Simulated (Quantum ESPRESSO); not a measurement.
# PdPt under changes of volume

One of the cells (15.117 Å³/atom); the others are scaled copies at fixed shape and fractional positions:

```
Pt Pd
1.0
     1.38340    0.79871    4.56037
    -1.38340    0.79871    4.56037
     0.00000   -1.59741    4.56037
Pt Pd
1 1
Direct
  0.50000 0.50000 0.50000
  0.00000 0.00000 0.00000
```

The cell comes from a database or a generator and needn't be the stable form of this composition.

* Program: Quantum ESPRESSO 7.5
* Functional: PBE
* Potentials or basis: SSSP 1.3 efficiency PBE
* Cutoff: 816 eV
* Density cutoff: 5987 eV
* k mesh: 11 × 11 × 11
* Occupations: fermi-dirac, width 0.05 eV
* Spin: no spin polarisation

```csv
volume (Å³/atom),energy over the lowest point (meV/atom),pressure (GPa)
14.210,70.39,20.7
14.512,37.10,14.3
14.814,15.16,8.7
15.117,3.21,3.8
15.419,0.00,-0.6
15.721,?,?
16.024,15.66,-7.7
```

**Question.** What does the run at 15.721 Å³/atom give?

**Answer.** Energy over the lowest point 4.46 meV/atom; pressure -4.4 GPa.

Worked out: A Birch-Murnaghan fit of order 3 (a polynomial in V^(-2/3)) to the other rows has its minimum at 15.39 Å³/atom with B0 = V·E''(V) = 209 GPa and B' = 5.8 at fixed shape and positions, which overstates the stiffness. It gives 4.46 meV/atom at 15.721 Å³/atom, against the run's 4.46, and -dE/dV = -4.2 GPa, against -4.4.

Energies are extrapolated to zero smearing.

Timing: 7 timed runs behind this (PBE single point; inputs of 2 atoms) took 55 to 59 s of wall time each (median 59 s), on 2 MPI ranks of Intel Xeon 6975P-C (Granite Rapids). Launch command: `OMP_NUM_THREADS=1 mpirun -n 2 pw.x -nk 2 -in pw.in > pw.out`. The hosts were shared with other jobs.
